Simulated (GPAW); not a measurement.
# SrNbO3 (Pm-3m) in GPAW: a series of runs

The runs below take SrNbO3 through relaxation of cell and atoms, with PBEsol+D3(BJ)+ATM, PBEsol+D4.

Everything below comes from runs of GPAW 26.7.0. Logs are shortened: lines on timing, memory, paths and dates and some standing lists are left out, and cuts for length are marked. The log counts tension as positive stress, the text compression.

## Step 1: Starting point

Symmetry: Pm-3m, No. 221, cubic system. Conventional cell: a = 4.070 Å, b = 4.070 Å, c = 4.070 Å, α = 90.00°, β = 90.00°, γ = 90.00°. Around Nb (site symmetry m-3m) lie 6 O at 2.03 Å. Sr (site symmetry m-3m) is surrounded by 12 O at 2.88 Å. O (site symmetry 4/mmm) is surrounded by 2 Nb at 2.03 Å.

The cell comes from a database or a generator and needn't be the stable form of this composition.

## Step 2: Relaxation of cell and atoms, PBEsol+D3(BJ)+ATM

The input, run.py:

```python
from ase import Atoms
from ase.calculators.mixing import SumCalculator
from ase.filters import FrechetCellFilter
from ase.io import write
from ase.optimize import BFGS
from dftd3.ase import DFTD3
from gpaw import GPAW, PW, setup_paths

setup_paths.insert(0, '.')

atoms = Atoms(['Nb', 'Sr', 'O', 'O', 'O'],
              cell=[[4.0696897567, 0.0, 0.0],
                    [0.0, 4.0696897567, 0.0],
                    [0.0, 0.0, 4.0696897567]],
              scaled_positions=[[0.0, 0.0, 0.0],
                                [0.5, 0.5, 0.5],
                                [0.5, 0.0, 0.0],
                                [0.0, 0.0, 0.5],
                                [0.0, 0.5, 0.0]],
              pbc=True)

calc = GPAW(mode=PW(800),
            xc='PBEsol',
            kpts={'size': (6, 6, 6), 'gamma': True},
            occupations={'name': 'fermi-dirac', 'width': 0.05},
            nbands=37,
            convergence={'density': 1e-05, 'forces': 0.0001},
            maxiter=150,
            txt='gpaw.txt')
atoms.calc = SumCalculator([calc, DFTD3(damping='d3bj', params_tweaks=dict(method='pbesol', atm=True))])
opt = BFGS(FrechetCellFilter(atoms), trajectory='relax.traj', logfile='-')
done = opt.run(fmax=0.02, steps=60)
calc.write('gs.gpw')
write('result.traj', atoms)
print('Converged:', done)
print('Cell:', atoms.cell.cellpar().round(4))
print('Volume:', round(atoms.get_volume(), 4))
print(atoms.get_scaled_positions().round(5))
```

Potentials or basis: PAW data sets generated in the run's folder for this functional, pw.

Run with:

```bash
gpaw-setup -f PBEsol Nb O Sr
OMP_NUM_THREADS=1 python run.py
```

gpaw.txt:

```text
__  _  _
 | _ |_)|_||  |
 |__||  | ||/\| - 26.7.0

Input parameters:
  mode=PW(ecut=800.0),
  convergence={'density': 1e-05, 'forces': 0.0001},
  kpts=MonkhorstPack(size=(6, 6, 6), gamma=True),
  maxiter=150,
  nbands=37,
  occupations=Occupations(name='fermi-dirac', width=0.05),
  xc=XC(name='PBEsol')

Diagonalizing LCAO Hamiltonian
Converting LCAO to pw mode
   .---------.
  /|         |
 * |         |
 | |         |
 | |   Sr    |
 O .---------.
 |O         /
 Nb---O----*

Atoms  # Å, Bohr magnetons
|   | symbol |        x |        y |        z |    initial magnetic moments |
|---|--------|----------|----------|----------|-----------------------------|
| 0 |     Nb | 0.000000 | 0.000000 | 0.000000 | ( 0.0000,  0.0000,  0.0000) |
| 1 |     Sr | 2.034845 | 2.034845 | 2.034845 | ( 0.0000,  0.0000,  0.0000) |
| 2 |      O | 2.034845 | 0.000000 | 0.000000 | ( 0.0000,  0.0000,  0.0000) |
| 3 |      O | 0.000000 | 0.000000 | 2.034845 | ( 0.0000,  0.0000,  0.0000) |
| 4 |      O | 0.000000 | 2.034845 | 0.000000 | ( 0.0000,  0.0000,  0.0000) |

Unit cell  # Å
| periodic |        x |        y |        z |  lengths |    angles |
|----------|----------|----------|----------|----------|-----------|
|      yes | 4.069690 | 0.000000 | 0.000000 | 4.069690 | 90.000000 |
|      yes | 0.000000 | 4.069690 | 0.000000 | 4.069690 | 90.000000 |
|      yes | 0.000000 | 0.000000 | 4.069690 | 4.069690 | 90.000000 |

Number of symmetries: 48
Symmetry operations  # r_c * U_cc + t_c -> r_c
|    | kind |            matrix            |
|----|------|------------------------------|
|  0 |  E   |  1, 0, 0,  0, 1, 0,  0, 0, 1 |
|  1 |  σ   |  1, 0, 0,  0, 1, 0,  0, 0,-1 |
|  2 |  σ   |  1, 0, 0,  0, 0, 1,  0, 1, 0 |
|  3 |  C4  |  1, 0, 0,  0, 0, 1,  0,-1, 0 |
|  4 |  C4  |  1, 0, 0,  0, 0,-1,  0, 1, 0 |
|  5 |  σ   |  1, 0, 0,  0, 0,-1,  0,-1, 0 |
|  6 |  σ   |  1, 0, 0,  0,-1, 0,  0, 0, 1 |
|  7 |  C2  |  1, 0, 0,  0,-1, 0,  0, 0,-1 |
|  8 |  σ   |  0, 1, 0,  1, 0, 0,  0, 0, 1 |
[... 197 lines left out ...]
SCF iterations
|iter     | |      energy | eigst |  dens |force |
|---------|-|-------------|-------|-------|------|
|iter:   1| |  -49.542163 | +0.37 |       |      |
|iter:   2| |  -47.985036 | -1.29 | -0.87 |      |
|iter:   3| |  -43.964515 | -0.77 | -0.94 |      |
|iter:   4| |  -43.912869 | -2.75 | -1.53 |      |
|iter:   5| |  -43.906977 | -3.27 | -1.74 |      |
|iter:   6| |  -43.907698c| -4.55 | -2.42 |      |
|iter:   7| |  -43.907747c| -5.41 | -3.05 |      |
|iter:   8| |  -43.907752c| -7.00 | -3.67 |      |
|iter:   9| |  -43.907753c| -7.83c| -4.19 |      |
|iter:  10| |  -43.907753c| -8.50c| -5.15c|      |
|iter:  11| |  -43.907753c| -8.90c| -5.68c|-23.27c|

Converged in 11 steps
Energy contributions relative to reference atoms: (reference = -196395.098453)

Energy contributions:
  Kinetic:          23.336866
  Coulomb:         -31.683694
  Zero:              0.073575
  External:          0.000000
  Xc:              -35.627836
  Entropy:          -0.013330
  Spinorbit:         0.000000
  ----------------------------
  Free energy:     -43.914418
  Extrapolated:    -43.907753
[... 49 lines left out ...]
              Sr
       O
         O
       Nb   O

Atoms  # Å, Bohr magnetons
|   | symbol |         x |         y |        z |    initial magnetic moments |
|---|--------|-----------|-----------|----------|-----------------------------|
| 0 |     Nb | -0.000000 | -0.000000 | 0.000000 | ( 0.0000,  0.0000,  0.0000) |
| 1 |     Sr |  2.029896 |  2.029896 | 2.029896 | ( 0.0000,  0.0000,  0.0000) |
| 2 |      O |  2.029896 |  0.000000 | 0.000000 | ( 0.0000,  0.0000,  0.0000) |
| 3 |      O | -0.000000 |  0.000000 | 2.029896 | ( 0.0000,  0.0000,  0.0000) |
| 4 |      O |  0.000000 |  2.029896 | 0.000000 | ( 0.0000,  0.0000,  0.0000) |

Unit cell  # Å
| periodic |         x |         y |         z |  lengths |    angles |
|----------|-----------|-----------|-----------|----------|-----------|
|      yes |  4.059793 | -0.000000 | -0.000000 | 4.059793 | 90.000000 |
|      yes | -0.000000 |  4.059793 | -0.000000 | 4.059793 | 90.000000 |
|      yes | -0.000000 | -0.000000 |  4.059793 | 4.059793 | 90.000000 |

Number of symmetries: 48
Symmetry operations  # r_c * U_cc + t_c -> r_c
|    | kind |            matrix            |
|----|------|------------------------------|
|  0 |  E   |  1, 0, 0,  0, 1, 0,  0, 0, 1 |
|  1 |  σ   |  1, 0, 0,  0, 1, 0,  0, 0,-1 |
|  2 |  σ   |  1, 0, 0,  0, 0, 1,  0, 1, 0 |
|  3 |  C4  |  1, 0, 0,  0, 0, 1,  0,-1, 0 |
[... 217 lines left out ...]

Energy contributions:
  Kinetic:          25.187062
  Coulomb:         -33.167831
  Zero:              0.059521
  External:          0.000000
  Xc:              -36.000800
  Entropy:          -0.013199
  Spinorbit:         0.000000
  ----------------------------
  Free energy:     -43.935246
  Extrapolated:    -43.928647
[... 49 lines left out ...]
              Sr
       O
         O
       Nb   O

Atoms  # Å, Bohr magnetons
|   | symbol |         x |         y |         z |    initial magnetic moments |
|---|--------|-----------|-----------|-----------|-----------------------------|
| 0 |     Nb | -0.000000 | -0.000000 | -0.000000 | ( 0.0000,  0.0000,  0.0000) |
| 1 |     Sr |  1.992747 |  1.992747 |  1.992747 | ( 0.0000,  0.0000,  0.0000) |
| 2 |      O |  1.992747 |  0.000000 | -0.000000 | ( 0.0000,  0.0000,  0.0000) |
| 3 |      O |  0.000000 |  0.000000 |  1.992747 | ( 0.0000,  0.0000,  0.0000) |
| 4 |      O | -0.000000 |  1.992747 |  0.000000 | ( 0.0000,  0.0000,  0.0000) |

Unit cell  # Å
| periodic |         x |        y |         z |  lengths |    angles |
|----------|-----------|----------|-----------|----------|-----------|
|      yes |  3.985495 | 0.000000 | -0.000000 | 3.985495 | 90.000000 |
|      yes | -0.000000 | 3.985495 |  0.000000 | 3.985495 | 90.000000 |
|      yes |  0.000000 | 0.000000 |  3.985495 | 3.985495 | 90.000000 |

Number of symmetries: 48
Symmetry operations  # r_c * U_cc + t_c -> r_c
|    | kind |            matrix            |
|----|------|------------------------------|
|  0 |  E   |  1, 0, 0,  0, 1, 0,  0, 0, 1 |
|  1 |  σ   |  1, 0, 0,  0, 1, 0,  0, 0,-1 |
|  2 |  σ   |  1, 0, 0,  0, 0, 1,  0, 1, 0 |
|  3 |  C4  |  1, 0, 0,  0, 0, 1,  0,-1, 0 |
|  4 |  C4  |  1, 0, 0,  0, 0,-1,  0, 1, 0 |
|  5 |  σ   |  1, 0, 0,  0, 0,-1,  0,-1, 0 |
|  6 |  σ   |  1, 0, 0,  0,-1, 0,  0, 0, 1 |
|  7 |  C2  |  1, 0, 0,  0,-1, 0,  0, 0,-1 |
|  8 |  σ   |  0, 1, 0,  1, 0, 0,  0, 0, 1 |
[... 197 lines left out ...]
SCF iterations
|iter     | |      energy | eigst |  dens |force |
|---------|-|-------------|-------|-------|------|
|iter:   1| |  -44.501418 | -0.58 |       |      |
|iter:   2| |  -44.373813 | -2.95 | -1.35 |      |
|iter:   3| |  -43.960596 | -1.88 | -1.40 |      |
|iter:   4| |  -43.958060 | -3.35 | -2.17 |      |
|iter:   5| |  -43.960488c| -4.44 | -2.75 |      |
|iter:   6| |  -43.961569c| -5.28 | -3.02 |      |
|iter:   7| |  -43.961717c| -5.73 | -3.46 |      |
|iter:   8| |  -43.961717c| -8.20c| -4.55 |      |
|iter:   9| |  -43.961717c| -8.27c| -4.98 |      |
|iter:  10| |  -43.961717c| -9.22c| -5.91c|      |
|iter:  11| |  -43.961717c|-10.08c| -6.76c|-24.45c|

Converged in 11 steps
Energy contributions relative to reference atoms: (reference = -196395.098453)

Energy contributions:
  Kinetic:          40.270195
  Coulomb:         -45.215884
  Zero:             -0.059872
  External:          0.000000
  Xc:              -38.950018
  Entropy:          -0.012275
  Spinorbit:         0.000000
  ----------------------------
  Free energy:     -43.967854
  Extrapolated:    -43.961717
[... 28 lines left out ...]
No gap
No difference between direct/indirect transitions

Stress tensor  # eV/Ang^3
|         x |         y |         z |
|-----------|-----------|-----------|
| -0.023059 | -0.000000 |  0.000000 |
| -0.000000 | -0.023059 |  0.000000 |
|  0.000000 |  0.000000 | -0.023059 |

Forces  # eV/Ang
|       x |        y |        z |
|---------|----------|----------|
| 0.00000 |  0.00000 | -0.00000 |  # Nb   0
| 0.00000 |  0.00000 | -0.00000 |  # Sr   1
| 0.00000 | -0.00000 |  0.00000 |  # O    2
| 0.00000 |  0.00000 |  0.00000 |  # O    3
| 0.00000 |  0.00000 | -0.00000 |  # O    4

Interpolating wave functions to new cell

              Sr
       O
         O
       Nb   O

Atoms  # Å, Bohr magnetons
|   | symbol |         x |         y |         z |    initial magnetic moments |
|---|--------|-----------|-----------|-----------|-----------------------------|
| 0 |     Nb |  0.000000 | -0.000000 | -0.000000 | ( 0.0000,  0.0000,  0.0000) |
| 1 |     Sr |  1.995449 |  1.995449 |  1.995449 | ( 0.0000,  0.0000,  0.0000) |
| 2 |      O |  1.995449 |  0.000000 | -0.000000 | ( 0.0000,  0.0000,  0.0000) |
| 3 |      O |  0.000000 |  0.000000 |  1.995449 | ( 0.0000,  0.0000,  0.0000) |
| 4 |      O | -0.000000 |  1.995449 |  0.000000 | ( 0.0000,  0.0000,  0.0000) |

Unit cell  # Å
| periodic |         x |        y |         z |  lengths |    angles |
|----------|-----------|----------|-----------|----------|-----------|
|      yes |  3.990899 | 0.000000 | -0.000000 | 3.990899 | 90.000000 |
|      yes | -0.000000 | 3.990899 |  0.000000 | 3.990899 | 90.000000 |
|      yes |  0.000000 | 0.000000 |  3.990899 | 3.990899 | 90.000000 |

Number of symmetries: 48
Symmetry operations  # r_c * U_cc + t_c -> r_c
|    | kind |            matrix            |
|----|------|------------------------------|
|  0 |  E   |  1, 0, 0,  0, 1, 0,  0, 0, 1 |
|  1 |  σ   |  1, 0, 0,  0, 1, 0,  0, 0,-1 |
|  2 |  σ   |  1, 0, 0,  0, 0, 1,  0, 1, 0 |
|  3 |  C4  |  1, 0, 0,  0, 0, 1,  0,-1, 0 |
|  4 |  C4  |  1, 0, 0,  0, 0,-1,  0, 1, 0 |
|  5 |  σ   |  1, 0, 0,  0, 0,-1,  0,-1, 0 |
|  6 |  σ   |  1, 0, 0,  0,-1, 0,  0, 0, 1 |
|  7 |  C2  |  1, 0, 0,  0,-1, 0,  0, 0,-1 |
|  8 |  σ   |  0, 1, 0,  1, 0, 0,  0, 0, 1 |
[... 197 lines left out ...]
SCF iterations
|iter     | |      energy | eigst |  dens |force |
|---------|-|-------------|-------|-------|------|
|iter:   1| |  -43.969800 | -2.79 |       |      |
|iter:   2| |  -43.969150 | -5.20 | -2.49 |      |
|iter:   3| |  -43.967108c| -4.14 | -2.54 |      |
|iter:   4| |  -43.967135c| -5.76 | -3.33 |      |
|iter:   5| |  -43.967155c| -6.73 | -3.79 |      |
|iter:   6| |  -43.967161c| -7.51c| -4.10 |      |
|iter:   7| |  -43.967162c| -7.98c| -4.52 |      |
|iter:   8| |  -43.967162c| -9.28c| -5.67c|      |
|iter:   9| |  -43.967162c|-10.10c| -6.11c|-24.49c|

Converged in 9 steps
Energy contributions relative to reference atoms: (reference = -196395.098453)

Energy contributions:
  Kinetic:          39.098014
  Coulomb:         -44.282225
  Zero:             -0.050470
  External:          0.000000
  Xc:              -38.726313
  Entropy:          -0.012339
  Spinorbit:         0.000000
  ----------------------------
  Free energy:     -43.973332
  Extrapolated:    -43.967162
[... 28 lines left out ...]
No gap
No difference between direct/indirect transitions

Stress tensor  # eV/Ang^3
|         x |         y |         z |
|-----------|-----------|-----------|
| -0.017929 | -0.000000 |  0.000000 |
| -0.000000 | -0.017929 |  0.000000 |
|  0.000000 |  0.000000 | -0.017929 |

Forces  # eV/Ang
|        x |        y |        z |
|----------|----------|----------|
|  0.00000 | -0.00000 | -0.00000 |  # Nb   0
|  0.00000 |  0.00000 |  0.00000 |  # Sr   1
| -0.00000 | -0.00000 |  0.00000 |  # O    2
|  0.00000 |  0.00000 |  0.00000 |  # O    3
|  0.00000 |  0.00000 | -0.00000 |  # O    4

# Writing to gs.gpw (mode='')
```

It took 2.4 min on 1 thread of Arm Neoverse V2, shared host; peak memory 0.32 GiB.

Results:

```yaml
Free_energy: -45.1791 eV
Relaxed_volume: 12.71 Å³/atom
Relaxed_cell: a = 3.991 Å, b = 3.991 Å, c = 3.991 Å, α = 90.00°, β = 90.00°, γ = 90.00°
Space_group_after_relaxing_to_0.05_Å: Pm-3m (No. 221)
Energy_gained_by_relaxing: 25.2 meV/atom
Ionic_steps: 4
Pressure_after_relaxing: 0.0 GPa
Band_gap_on_the_k_mesh: none (metal or under the smearing width)
Dispersion_energy_per_atom: -0.241 eV
```

The path:
```csv
step,energy change (eV),largest force (eV/Å),pressure (GPa),volume (Å³)
1,0.0000,0.0000,-10.13,67.40
2,-0.0290,0.0000,-9.01,66.91
3,-0.1252,0.0000,0.75,63.31
4,-0.1260,0.0000,-0.05,63.56
```

Final structure:
```
CELL_PARAMETERS angstrom
3.99090 0.00000 0.00000
0.00000 3.99090 0.00000
0.00000 0.00000 3.99090
ATOMIC_POSITIONS crystal
Nb 0.00000 0.00000 0.00000
Sr 0.50000 0.50000 0.50000
O 0.50000 0.00000 0.00000
O 0.00000 0.00000 0.50000
O 0.00000 0.50000 0.00000
```

Levels at points of the mesh, in eV from the Fermi level:
```tsv
k point	band 16	band 17	band 18	band 19	band 20	band 21	band 22	band 23	band 24	band 25
(0.00, 0.00, 0.00)	-4.79	-4.79	-4.01	-4.01	-4.01	-1.21	-1.21	-1.21	1.71	1.71
(0.50, 0.00, 0.00)	-5.86	-5.86	-5.52	-4.22	-4.22	-0.90	1.59	1.59	3.29	3.49
(0.50, 0.50, 0.00)	-6.53	-5.17	-5.17	-4.68	-3.71	1.64	1.64	2.51	3.59	4.63
(0.50, 0.50, 0.50)	-7.52	-7.52	-3.63	-3.63	-3.63	2.93	2.93	2.93	3.07	3.07
```

Caveat: the real-space grid changes only in steps as the cell moves; an odd number of electrons without spin polarisation forces a metal; a magnetic or distorted state may lie lower; pairwise dispersion overbinds metals, which lowers pressure and volume.

## Step 3: Relaxation of cell and atoms, PBEsol+D4

run.py: that of step 2 with these lines changed.

```diff
@@ -5,3 +5,3 @@
 from ase.optimize import BFGS
-from dftd3.ase import DFTD3
+from dftd4.ase import DFTD4
 from gpaw import GPAW, PW, setup_paths
@@ -29,3 +29,3 @@
             txt='gpaw.txt')
-atoms.calc = SumCalculator([calc, DFTD3(damping='d3bj', params_tweaks=dict(method='pbesol', atm=True))])
+atoms.calc = SumCalculator([calc, DFTD4(method='pbesol')])
 opt = BFGS(FrechetCellFilter(atoms), trajectory='relax.traj', logfile='-')
```

Potentials or basis: PAW data sets generated in the run's folder for this functional, pw.

Run with:

```bash
gpaw-setup -f PBEsol Nb O Sr
OMP_NUM_THREADS=1 python run.py
```

It took 2.4 min on 1 thread of Arm Neoverse V2, shared host; peak memory 0.28 GiB.

The run converged. Its results:

- Free energy: -44.5752 eV
- Relaxed volume: 12.80 Å³/atom
- Relaxed cell: a = 4.000 Å, b = 4.000 Å, c = 4.000 Å, α = 90.00°, β = 90.00°, γ = 90.00°
- Space group after relaxing (to 0.05 Å): Pm-3m (No. 221)
- Energy gained by relaxing: 19.5 meV/atom
- Ionic steps: 4
- Pressure after relaxing: 0.0 GPa
- Band gap on the k mesh: none (metal or under the smearing width)
- Dispersion energy per atom: -0.119 eV

The path:
```tsv
step	energy change (eV)	largest force (eV/Å)	pressure (GPa)	volume (Å³)
1	0.0000	0.0000	-8.91	67.40
2	-0.0224	0.0000	-7.92	66.97
3	-0.0972	0.0000	0.57	63.79
4	-0.0976	0.0000	-0.03	63.99
```

Final structure:
```yaml
crystal:
  lattice:
    - [3.99974, 0.00000, 0.00000]
    - [0.00000, 3.99974, 0.00000]
    - [0.00000, 0.00000, 3.99974]
  atoms:
    - { symbol: Nb, position: [0.00000, 0.00000, 0.00000] }
    - { symbol: Sr, position: [0.50000, 0.50000, 0.50000] }
    - { symbol: O, position: [0.50000, 0.00000, 0.00000] }
    - { symbol: O, position: [0.00000, 0.00000, 0.50000] }
    - { symbol: O, position: [0.00000, 0.50000, 0.00000] }
```

Levels at points of the mesh, in eV from the Fermi level:
```csv
k point,band 18,band 19,band 20,band 21,band 22,band 23
"(0.00, 0.00, 0.00)",-4.00,-4.00,-4.00,-1.20,-1.20,-1.20
"(0.50, 0.00, 0.00)",-5.48,-4.21,-4.21,-0.89,1.57,1.57
"(0.50, 0.50, 0.00)",-5.14,-4.67,-3.68,1.62,1.62,2.49
"(0.50, 0.50, 0.50)",-3.61,-3.61,-3.61,2.90,2.90,2.90
```

Caveat: the real-space grid changes only in steps as the cell moves; an odd number of electrons without spin polarisation forces a metal; a magnetic or distorted state may lie lower; pairwise dispersion overbinds metals, which lowers pressure and volume.
